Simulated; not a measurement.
**LiF: changes ranked by their effect on the gap on the k mesh**

```
CELL_PARAMETERS angstrom
0.00000 2.01400 2.01400
2.01400 0.00000 2.01400
2.01400 2.01400 0.00000
ATOMIC_POSITIONS crystal
Li 0.00000 0.00000 0.00000
F 0.50000 0.50000 0.50000
```

Atom numbers follow the list: Li1, F2.

The conventional cell has a = 4.028 Å, b = 4.028 Å, c = 4.028 Å, α = 90.00°, β = 90.00°, γ = 90.00°. Around Li (atom 1) lie 6 F at 2.01 Å. F (atom 2) is surrounded by 6 Li at 2.01 Å.

The cell is COD entry 1010990, as deposited and not checked against the literature; nothing was relaxed.

The calculation used an electronic-structure code, DFT, PBE, all-electron LAPW, scalar-relativistic.

Settings: a Γ-centred 10×10×10 k mesh, Fermi–Dirac smearing of 0.03 eV, basis error target 0.25 meV/atom, no spin polarisation.

Semilocal functionals give too small gaps.

In this reference run the gap on the k mesh is 9.07 eV. Each change below is made alone, on the same k mesh, with fractional coordinates held unless an atom is moved; x, y and z are the Cartesian axes.

Task: One change shifts the gap on the k mesh by -0.25 eV. Which?
A. functional pbesol
B. atom 1 (Li) moved by (0.0300, 0.0000, 0.0000) Å
C. volume scaled by 0.9405
D. volume scaled by 1.06
E. functional r2scan
F. functional lda

Result: F. The others give: functional r2scan, +0.99 eV; volume scaled by 1.06, -0.50 eV; atom 1 (Li) moved by (0.0300, 0.0000, 0.0000) Å, 0.00 eV; functional pbesol, -0.17 eV; volume scaled by 0.9405, +0.57 eV.

Cost: 7 timed runs behind this (inputs of 2 atoms) took 4.3 to 10 s of wall time each (median 4.9 s), on one thread (processor not recorded). The program was a development build.
